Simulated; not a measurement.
# Mo2C (P-3m1): convergence with wavefunction cutoff

Aim: find how far wavefunction cutoff must go before the results for Mo2C settle, at PBEsol+U. This setting moves, with any that are tied to it; all else stays.

All numbers are computed with an electronic-structure code; they aren't measurements. Logs are shortened: lines on timing, memory, paths and dates and some standing lists are left out, and cuts for length are marked.

## (1) Starting point

It takes space group P-3m1 (No. 164, trigonal). Conventional cell: a = 3.056 Å, b = 3.056 Å, c = 4.639 Å, α = 90.00°, β = 90.00°, γ = 120.00°. Mo (site symmetry 3m) has 3 C at 2.11 Å as nearest neighbours. Around C (site symmetry -3m) lie 6 Mo at 2.11 Å.

The cell comes from a database or a generator and needn't be the stable form of this composition.

## (2) With wavefunction cutoff 200 eV

File input.yaml:

```yaml
crystal:
  lattice:
    - [3.0560497016, 0.0, 0.0]
    - [-1.5280248508, 2.6466166768, 0.0]
    - [0.0, 0.0, 4.63895685]
  atoms:
    - { symbol: Mo, position: [0.6666666667, 0.3333333333, 0.75023157] }
    - { symbol: Mo, position: [0.3333333333, 0.6666666667, 0.24976843] }
    - { symbol: C, position: [0.0, 0.0, 0.5] }
hamiltonian:
  xc: pbesol
  pseudopotentials: { kind: paw_fr }
  hubbard: { sites: [{ species: Mo, l: d, u_eff: 6.0 }] }
magnetization:
  noncollinear: true
  spin_orbit: true
kpoints:
  mp_grid: { grid: [8, 8, 5] }
scf:
  occupations: { method: fermi_dirac, width: 0.1 }
output:
  forces: true
  stress: true
  eigenvalues: true
basis:
  ecutwfc: "200 eV"
```

Potentials or basis: built-in PAW.

The run is started by

```sh
$ dft run input.yaml --threads 2 --pin off --max-ram 5632MiB --backend cpu --events-out ev --progress --plain --runs-dir out
```

Run time: 7.6 s. Hardware: 2 threads of Arm Neoverse V2, shared host; peak memory 0.42 GiB.

Results:

```yaml
Free_energy: -10021.2011 eV
Pressure: 2.1 GPa
Largest_force: 0.490 eV/Å
Band_gap_on_the_k_mesh: none (metal or under the smearing width)
```

## (3) With wavefunction cutoff 250 eV

Edit input.yaml of step 2 so:

```diff
@@ -25,2 +25,2 @@
 basis:
-  ecutwfc: "200 eV"
+  ecutwfc: "250 eV"
```

Potentials or basis: built-in PAW.

The run is started by

```sh
$ dft run input.yaml --threads 2 --pin off --max-ram 5632MiB --backend cpu --events-out ev --progress --plain --runs-dir out
```

It took 9.1 s on 2 threads of Arm Neoverse V2, shared host; peak memory 0.44 GiB.

What came out:

- Free energy: -10027.9063 eV
- Pressure: -8.2 GPa
- Largest force: 0.311 eV/Å
- Band gap on the k mesh: none (metal or under the smearing width)

## (4) With wavefunction cutoff 300 eV

Edit input.yaml of step 3 so:

```diff
@@ -25,2 +25,2 @@
 basis:
-  ecutwfc: "250 eV"
+  ecutwfc: "300 eV"
```

The run is started by

```sh
$ dft run input.yaml --threads 2 --pin off --max-ram 5632MiB --backend cpu --events-out ev --progress --plain --runs-dir out
```

Run time: 13 s. Hardware: 2 threads of Arm Neoverse V2, shared host; peak memory 0.47 GiB.

Results:

```yaml
Free_energy: -10029.1579 eV
Pressure: -4.3 GPa
Largest_force: 0.110 eV/Å
Band_gap_on_the_k_mesh: none (metal or under the smearing width)
```

## (5) With wavefunction cutoff 350 eV

Edit input.yaml of step 4 so:

```diff
@@ -25,2 +25,2 @@
 basis:
-  ecutwfc: "300 eV"
+  ecutwfc: "350 eV"
```

The run is started by

```sh
$ dft run input.yaml --threads 2 --pin off --max-ram 5632MiB --backend cpu --events-out ev --progress --plain --runs-dir out
```

Wall time 14 s (2 threads of Arm Neoverse V2, shared host); peak memory 0.5 GiB.

What came out:

```yaml
Free_energy: -10029.3901 eV
Pressure: -4.4 GPa
Largest_force: 0.123 eV/Å
Band_gap_on_the_k_mesh: none (metal or under the smearing width)
```

## (6) With wavefunction cutoff 400 eV

Edit input.yaml of step 5 so:

```diff
@@ -25,2 +25,2 @@
 basis:
-  ecutwfc: "350 eV"
+  ecutwfc: "400 eV"
```

Potentials or basis: built-in PAW.

The run is started by

```sh
$ dft run input.yaml --threads 2 --pin off --max-ram 5632MiB --backend cpu --events-out ev --progress --plain --runs-dir out
```

Wall time 17 s (2 threads of Arm Neoverse V2, shared host); peak memory 0.53 GiB.

It converged, with:

* Free energy: -10029.4228 eV
* Pressure: -4.5 GPa
* Largest force: 0.134 eV/Å
* Band gap on the k mesh: none (metal or under the smearing width)

## (7) With wavefunction cutoff 450 eV

Edit input.yaml of step 6 so:

```diff
@@ -25,2 +25,2 @@
 basis:
-  ecutwfc: "400 eV"
+  ecutwfc: "450 eV"
```

The run is started by

```sh
$ dft run input.yaml --threads 2 --pin off --max-ram 5632MiB --backend cpu --events-out ev --progress --plain --runs-dir out
```

Run time: 19 s. Hardware: 2 threads of Arm Neoverse V2, shared host; peak memory 0.57 GiB.

The run converged. Its results:

```
Free energy            : -10029.4290 eV
Pressure               : -4.5 GPa
Largest force          : 0.135 eV/Å
Band gap on the k mesh : none (metal or under the smearing width)
```

## (8) With wavefunction cutoff 500 eV

Edit input.yaml of step 7 so:

```diff
@@ -25,2 +25,2 @@
 basis:
-  ecutwfc: "450 eV"
+  ecutwfc: "500 eV"
```

The run is started by

```sh
$ dft run input.yaml --threads 2 --pin off --max-ram 5632MiB --backend cpu --events-out ev --progress --plain --runs-dir out
```

It took 21 s on 2 threads of Arm Neoverse V2, shared host; peak memory 0.6 GiB.

It converged, with:

| Property | Result |
| --- | --- |
| Free energy | -10029.4304 eV |
| Pressure | -4.5 GPa |
| Largest force | 0.135 eV/Å |
| Band gap on the k mesh | none (metal or under the smearing width) |

## (9) With wavefunction cutoff 600 eV

Edit input.yaml of step 8 so:

```diff
@@ -25,2 +25,2 @@
 basis:
-  ecutwfc: "500 eV"
+  ecutwfc: "600 eV"
```

Potentials or basis: built-in PAW.

The run is started by

```sh
$ dft run input.yaml --threads 2 --pin off --max-ram 5632MiB --backend cpu --events-out ev --progress --plain --runs-dir out
```

Wall time 28 s (2 threads of Arm Neoverse V2, shared host); peak memory 0.67 GiB.

The run converged. Its results:

- Free energy: -10029.4310 eV
- Pressure: -4.6 GPa
- Largest force: 0.135 eV/Å
- Band gap on the k mesh: none (metal or under the smearing width)

## (10) With wavefunction cutoff 800 eV

Edit input.yaml of step 9 so:

```diff
@@ -25,2 +25,2 @@
 basis:
-  ecutwfc: "600 eV"
+  ecutwfc: "800 eV"
```

Potentials or basis: built-in PAW.

The run is started by

```sh
$ dft run input.yaml --threads 2 --pin off --max-ram 5632MiB --backend cpu --events-out ev --progress --plain --runs-dir out
```

The log of the run:

```text
Warning: RAYON_NUM_THREADS=2 ignored (pool sized by the plan → 2); use --threads N
Mo: projections on atomic orbitals take those of the free atom [Ar 3d10] 4s2 4p6 4d5 5s1, of charge +0.00 (hamiltonian.pseudopotentials.projection_atoms); the dataset's partial waves leave at most 3.4e-8 of an orbital's norm unspanned inside its sphere
C: projections on atomic orbitals take those of the free atom [He] 2s2 2p2, of charge +0.00 (hamiltonian.pseudopotentials.projection_atoms); the dataset's partial waves leave at most 1.6e-13 of an orbital's norm unspanned inside its sphere
Engine: dft, aarch64-unknown-linux-gnu
Pseudopotentials: kind: paw_fr
Pseudopotential: Mo, paw_fr, valence charge 14, recommended cutoff 420 eV (normal), Mo.paw#standard-fr
Pseudopotential: C, paw_fr, valence charge 4, recommended cutoff 420 eV (normal), C.paw#standard-fr
Functional definition: PBEsol
  exchange = pbesol_x
  correlation = pbesol_c
non-collinear run that drives no moment, with spin-orbit: no starting moment large enough to seed its density (crystal.atoms[].spin), no starting occupations that ask for one, no magnetisation constraint and no magnetic field, so the semilocal B_xc is pinned to zero
Crystal: 3 atoms, lattice volume = 37.521 Å³
Basis set: ecut = 800 eV, 1923 PW (Γ), exchange–correlation on 60×60×90 points (8 copies of the dense FFT grid, shifted against one another)
Bands: 40, of which v1, the nominal top of the filled ones, is band 32 counted from 1 (31 counted from 0)
Symmetry: 12 space group operations + 12 with time reversal
Magnetic group: BNS 164.86 (UNI 1316), of the structure as read, at distance tolerance 3.3e-5 Å
k-points: 40 of 320
Projection manifold: j_resolved (fully-relativistic pseudo-atomic orbitals)
Non-local potential: Mo, projectors of the file, l = 0: 3, l = 1: 4, l = 2: 4, l = 3: 2
Non-local potential: C, projectors of the file, l = 0: 2, l = 1: 4, l = 2: 2
PAW form: soft (Blöchl's): semilocal exchange-correlation on the pseudo side does not see the compensation charge
PAW frozen core: Mo, regenerated for the run's functional, and the local potential with it (the file was generated under x = pbe(κ = 0.804, μ = 0.2195149727645171), c = pbe(β = 0.06672455060314922))
PAW frozen core: C, regenerated for the run's functional, and the local potential with it (the file was generated under x = pbe(κ = 0.804, μ = 0.2195149727645171), c = pbe(β = 0.06672455060314922))
PAW one-centre angular grid: Mo, 590 points (default); XC on 64 Gauss nodes
PAW one-centre angular grid: C, 110 points (default); XC on 64 Gauss nodes
Initial density: superposition of atomic densities (chi_scale 0.1, normalization cell, long waves kept (reshape's long-wave potential 0.01 eV rms))
Initial wavefunctions: pseudopotential atomic-orbital guess
Functional: x = pbesol(κ = 0.804, μ = 0.12345679012345678), c = pbesol(β = 0.046)
SCF iter   1: F=—  HF=-10032.612673 eV  |F-HF|=—  |Δ(HF+E_count)|=         —  Δρ=1.55e-1  dr2=1.27e1  dr2_m=0.00e0 (ungated)  ethr=3.10e-3  |M|=0.00e0 ∫|m|=0.00e0 μB  |m|>n=0.0e0 m-floor=0.0e0 τ_xc=0.0e0  β_m=0.30  ⟨swp⟩=6.5  Hψ=16117  notcnv=0  defer=37
automatic band count: the SCF goes on with 48 bands, as 40 were too few: the levels above may hold too much charge
[... 21 lines left out ...]
  site 2: m = (+0.0000, +0.0000, +0.0000) μB, |m| = 0.0000 μB  (R = 0.87 Å)
Free energy (F): -10029.431679 eV
Harris-Foulkes:  -10029.431679 eV  (|F-HF|=4.35e-8)
Internal energy: -10029.384658 eV  (E = F + TS)
E sigma→0 (E₀):  -10029.408169 eV
Entropy (-TS):   -0.047021 eV (-15.674 meV/atom)
Fermi energy:    19.708406 eV
--- Per-component energies (eV) ---
  E_band       = -117.695009
  E_kinetic    = 971.198157
  E_local      = -1744.252433  (includes V_loc(G=0)·N_el)
  E_nonlocal   = 314.371732
  E_hartree    = 577.697026
  E_xc         = -413.268762
  E_vxc        = -517.301986  (∫ρ·V_xc dr)
  E_hubbard    = 14.710609  (on-site DFT+U / exact-exchange correction)
  E_vhub       = -1.329137  (the Hubbard potential's part of the band-sum identity)
  E_paw        = -6384.075178  (= ΣΔE_a)
  E_vpaw       = -295.771951  (= ΣTr[D̂ρ^β])
  E_aug_tail   = -0.000004  (compensation charges beyond the density's cutoff)
  E_ewald      = -3366.207619
  E_core_change = 0.441815  (= ΣΔE_core)
  E_smearing   = -0.047021  (= −TS)
  E_closure    = 0.000000  (closes the sum)
  Σ components = -10029.431679   (vs F -10029.431679, Δ=0.00e0)
--- Hubbard shell moments (per corrected site; Tr N, ν in electrons; μ in μ_B) ---
  shell 0: Tr N=5.1250  μ_S=(+0.0000, -0.0000, +0.0000)  μ_L=(+0.0000, -0.0000, -0.0000)  μ=(+0.0000, -0.0000, +0.0000)  ν=0.0904 (axis n/a)
  shell 1: Tr N=5.1250  μ_S=(+0.0000, +0.0000, -0.0000)  μ_L=(-0.0000, -0.0000, +0.0000)  μ=(-0.0000, -0.0000, -0.0000)  ν=0.0904 (axis n/a)
--- Forces (eV/Å), atoms counted from 1 ---
  atom   1  Mo    -0.00000000    -0.00000000    -0.13557653
  atom   2  Mo    -0.00000000     0.00000000     0.13557653
  atom   3  C      0.00000000    -0.00000000     0.00000000
  max |Σ_I F_I| component: 1.85e-17 eV/Å
--- Stress (GPa, compression-positive) ---
       -3.935764       0.000000       0.000000
        0.000000      -3.935764       0.000000
        0.000000       0.000000      -5.794527
  P = ⅓ Tr σ = -4.5554 GPa (-45.554 kbar)
--- Band table (eV; the first three rows and the last of 40) ---
  k-point 0: bands = ["-41.6740", "-41.6740", "-41.5049", "-41.5049", "-17.5433", "-17.5433", "-17.1183", "-17.1183", "-15.2331", "-15.2331", "-14.7719", "-14.7719", "-14.6145", "-14.6145", "-14.4885", "-14.4885", "6.6630", "6.6630", "12.5090", "12.5090", "14.4842", "14.4842", "14.6088", "14.6088", "17.2529", "17.2529", "17.9912", "17.9912", "18.0547", "18.0547", "18.5797", "18.5797", "18.8269", "18.8269", "19.0585", "19.0585", "20.4541", "20.4541", "20.4544", "20.4544", "21.8312", "21.8312", "26.3800", "26.3800", "26.4069", "26.4069", "27.3608", "27.3608"]
  k-point 1: bands = ["-41.6584", "-41.6584", "-41.5212", "-41.5212", "-17.4988", "-17.4988", "-17.1544", "-17.1544", "-15.1727", "-15.1727", "-14.7570", "-14.7570", "-14.6297", "-14.6297", "-14.5685", "-14.5685", "6.7997", "6.7997", "12.4181", "12.4181", "14.3504", "14.3504", "14.4636", "14.4636", "17.1887", "17.1887", "18.0168", "18.0168", "18.0605", "18.0605", "18.5236", "18.5236", "18.8947", "18.8947", "18.9667", "18.9667", "20.8820", "20.8820", "20.9189", "20.9189", "22.4460", "22.4460", "25.6830", "25.6830", "25.7091", "25.7091", "26.4147", "26.4147"]
  k-point 2: bands = ["-41.6172", "-41.6172", "-41.5635", "-41.5635", "-17.3879", "-17.3879", "-17.2517", "-17.2517", "-15.0085", "-15.0085", "-14.7646", "-14.7646", "-14.7180", "-14.7180", "-14.6692", "-14.6692", "7.0387", "7.0387", "12.2304", "12.2304", "14.1682", "14.1682", "14.2695", "14.2695", "17.1051", "17.1051", "17.7774", "17.7774", "17.7877", "17.7877", "18.1760", "18.1760", "19.7612", "19.7612", "19.8738", "19.8738", "21.2484", "21.2484", "21.2566", "21.2566", "23.2874", "23.2874", "24.5988", "24.5988", "24.6264", "24.6264", "25.4081", "25.4081"]
  k-point 39: bands = ["-41.5266", "-41.5266", "-41.5192", "-41.5192", "-17.5304", "-17.5304", "-17.5159", "-17.5159", "-15.2873", "-15.2873", "-15.1326", "-15.1326", "-14.8979", "-14.8979", "-14.7310", "-14.7310", "7.6937", "7.6937", "13.1496", "13.1496", "13.5559", "13.5559", "14.5870", "14.5870", "16.9319", "16.9319", "17.2365", "17.2365", "17.4849", "17.4849", "19.2712", "19.2712", "20.4943", "20.4943", "20.8892", "20.8892", "22.4819", "22.4819", "22.9659", "22.9659", "24.3660", "24.3660", "25.0694", "25.0694", "27.2489", "27.2489", "28.3263", "28.3263"]
Occupation matrices written to <dir>
```

It took 37 s on 2 threads of Arm Neoverse V2, shared host; peak memory 0.86 GiB.

What came out:

```
Free energy            : -10029.4317 eV
Pressure               : -4.6 GPa
Largest force          : 0.136 eV/Å
Band gap on the k mesh : none (metal or under the smearing width)
```

## (11) Summary

```
wavefunction cutoff  energy less the tightest run, at zero smearing (meV/atom)  pressure (GPa)  largest force (eV/Å)  SCF cycles  CPU time (s)  peak memory (GiB)
             200 eV                                                    2743.03            2.07                 0.490          13            15               0.42
             250 eV                                                     508.49           -8.16                 0.311          14            18               0.44
             300 eV                                                      91.24           -4.31                 0.110          16            25               0.47
             350 eV                                                      13.86           -4.41                 0.123          14            28                0.5
             400 eV                                                       2.96           -4.53                 0.134          14            33               0.53
             450 eV                                                       0.89           -4.54                 0.135          14            38               0.57
             500 eV                                                       0.44           -4.55                 0.135          14            42                0.6
             600 eV                                                       0.21           -4.55                 0.135          14            56               0.67
             800 eV                                                       0.00           -4.56                 0.136          14            73               0.86
```

Against the tightest run, the energy stays within 1 meV/atom from 450 eV on; the pressure stays within 0.1 GPa from 400 eV on; the largest force stays within 0.005 eV/Å from 400 eV on. The tightest run that finished is the yardstick and may itself not be fully converged.

Caveats: U without spin polarisation on a metal has little footing; the PAW data sets come from PBE, with cores solved anew for the run's functional, which leaves a small shift of forces and pressure; the U is typed as a test and isn't derived for this compound.
